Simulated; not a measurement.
Relaxed (101) slab cut from MnSn₂ (space group I4/mcm (No. 140)); the slab's formula is MnSn2, its outer planes Mn (top) and Sn (bottom):

```
CELL_PARAMETERS angstrom
5.42200 0.00000 0.00000
1.35092 5.25101 0.00000
0.00000 0.00000 27.23278
ATOMIC_POSITIONS crystal
Sn 0.38105 0.04620 0.27641
Sn 0.22577 0.58586 0.32350
Mn 0.69749 0.70910 0.34256
Sn 0.81539 0.18590 0.33902
Sn 0.36588 0.04460 0.40018
Mn 0.49665 0.50586 0.41794
Sn 0.96750 0.63788 0.42892
Sn 0.83193 0.16317 0.47990
Mn 0.29714 0.30141 0.49267
Sn 0.43262 0.76855 0.50705
Sn 0.96414 0.62791 0.55890
Mn 0.10033 0.10189 0.56994
Sn 0.56756 0.23702 0.58546
Sn 0.42073 0.77578 0.63709
Mn 0.90423 0.89798 0.64558
Sn 0.06822 0.34664 0.66695
Sn 0.60059 0.21095 0.72005
Mn 0.69853 0.68904 0.72108
```

Computed with DFT PBE, scalar-relativistic, plane waves, PAW. Plane waves to 420 eV, a k mesh through Γ of 7×7×1 on the computed 18-atom cell and Gaussian smearing (0.10 eV); collinear spin. A dipole correction removes the field between periodic images along c.

The potential is the smooth part; its values at the atoms depend on the PAW datasets. The run ends with site moments 0.0 -0.1 2.9 0.0 -0.1 2.7 -0.1 -0.1 2.7 -0.1 -0.1 2.6 -0.1 -0.1 2.9 0.0 -0.1 3.8 μB.

(1) How does the plane-averaged electrostatic potential energy of an electron run along c, counted from the Fermi level?

The run saw a state lower than the one given here. Only parallel moments were tried here.

Answers

(1) z (Å), V (eV) and a bar:
```
     2.55       4.22 ##############################
     2.84       4.22 ##############################
     3.12       4.21 ##############################
     3.40       4.21 ##############################
     3.69       4.21 ##############################
     3.97       4.21 ##############################
     4.26       4.21 ##############################
     4.54       4.20 ##############################
     4.82       4.19 ##############################
     5.11       4.17 ##############################
     5.39       4.12 ##############################
     5.67       4.02 #############################
     5.96       3.83 #############################
     6.24       3.44 ############################
     6.52       2.61 #########################
     6.81       1.36 ######################
     7.09       0.96 #####################
     7.38       1.20 #####################
     7.66       0.50 ###################
     7.94      -1.66 #############
     8.23      -3.48 ########
     8.51      -3.94 #######
     8.79      -4.44 #####
     9.08      -5.28 ###
     9.36      -6.08 #
     9.64      -5.66 ##
     9.93      -3.90 #######
    10.21      -2.36 ###########
    10.50      -1.83 #############
    10.78      -2.97 ##########
    11.06      -5.31 ###
    11.35      -6.37
    11.63      -5.36 ###
    11.91      -3.68 ########
    12.20      -3.26 #########
    12.48      -3.26 #########
    12.77      -3.32 #########
    13.05      -4.91 ####
    13.33      -6.30
    13.62      -5.97 #
    13.90      -4.17 ######
    14.18      -2.86 ##########
    14.47      -3.16 #########
    14.75      -3.20 #########
    15.03      -4.12 ######
    15.32      -5.77 ##
    15.60      -6.31
    15.89      -5.09 ####
    16.17      -3.22 #########
    16.45      -2.91 ##########
    16.74      -3.32 #########
    17.02      -3.57 ########
    17.30      -4.85 ####
    17.59      -6.22
    17.87      -5.76 ##
    18.16      -3.46 ########
    18.44      -1.90 #############
    18.72      -2.60 ###########
    19.01      -3.54 ########
    19.29      -3.54 ########
    19.57      -3.23 #########
    19.86      -3.07 #########
    20.14      -2.21 ############
    20.42       0.03 ##################
    20.71       2.04 ########################
    20.99       3.04 ###########################
    21.28       3.55 ############################
    21.56       3.81 #############################
    21.84       3.94 #############################
    22.13       4.01 #############################
    22.41       4.04 ##############################
    22.69       4.06 ##############################
    22.98       4.07 ##############################
    23.26       4.07 ##############################
    23.55       4.07 ##############################
    23.83       4.08 ##############################
    24.11       4.08 ##############################
    24.40       4.08 ##############################
```

The vacuum level lies 4.08 eV (top face) and 4.22 eV (bottom face) above the Fermi level.

Cost: 1 run of about 82 core-minutes, on Intel Xeon Platinum 8488C (Sapphire Rapids) (shared hosts).